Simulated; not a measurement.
Calculated Sn-119 Mössbauer parameters for Cu4SnP10

Cell: a computed structure from the Materials Project (it need not be an observed phase).

Space group R3m:H (No. 160); a = 7.2565, c = 17.7296 Å, γ = 120.00°.

| site | Wyckoff | site symmetry | x | y | z |
| --- | --- | --- | --- | --- | --- |
| Cu1 | 3a | 3m | 0.0000 | 0.0000 | 0.0007 |
| Cu2 | 9b | .m | 0.3351 | 0.1676 | 0.5397 |
| Sn | 3a | 3m | 0.0000 | 0.0000 | 0.4274 |
| P6 | 9b | .m | 0.1630 | 0.3261 | 0.8323 |
| P8 | 3a | 3m | 0.0000 | 0.0000 | 0.8734 |
| P9 | 9b | .m | 0.1643 | 0.3287 | 0.7097 |
| P10 | 9b | .m | 0.3229 | 0.1614 | 0.6660 |

One atom of each set is listed; the run and its k-mesh use a cell of 15 atoms with edges of 7.24, 7.24, 7.24 Å.

The numbers come from a DFT calculation (PBE, plane waves and PAW, scalar-relativistic, 420 eV cutoff, Γ-centred 6×6×6 k-points, Fermi–Dirac smearing 0.05 eV).

Isomer shifts (against SnO₂) follow from the electron density at the nucleus, δ = α(ρ − ρ₀), with α = 0.099 mm s⁻¹ a₀³ and ρ₀ = 183191.44 a₀⁻³ from a line fitted to 8 measured compounds at this level of theory (rms miss 0.12 mm/s). ΔE_Q = ½eQV_zz(1 + η²/3)^½ with Q = -0.132 b for the 23.9 keV state.

(1) Where do the absorption lines lie?

## Answers

(1) Sn (1 atom a cell): δ = 2.44, |ΔE_Q| = 0.86 mm/s, a doublet at 2.02 and 2.87 mm/s.

Without spin–orbit coupling (the program notes it for Sn) the gradients can shift by some per cent, and by up to a factor of two, as the program warns. With a gap of 0.3 eV under a smearing of 0.05 eV the band edges are partly filled, so small gradients can hang on the smearing and the k-mesh.

Hardware: 1 thread of Arm Neoverse V1 (aarch64; 8 cores open to the job, memory cap 2.5 GiB, no GPU), a shared host with a load of 0.7 a core. Wall time 2.3 min, CPU time 2.3 min, peak memory 0.8 GiB.
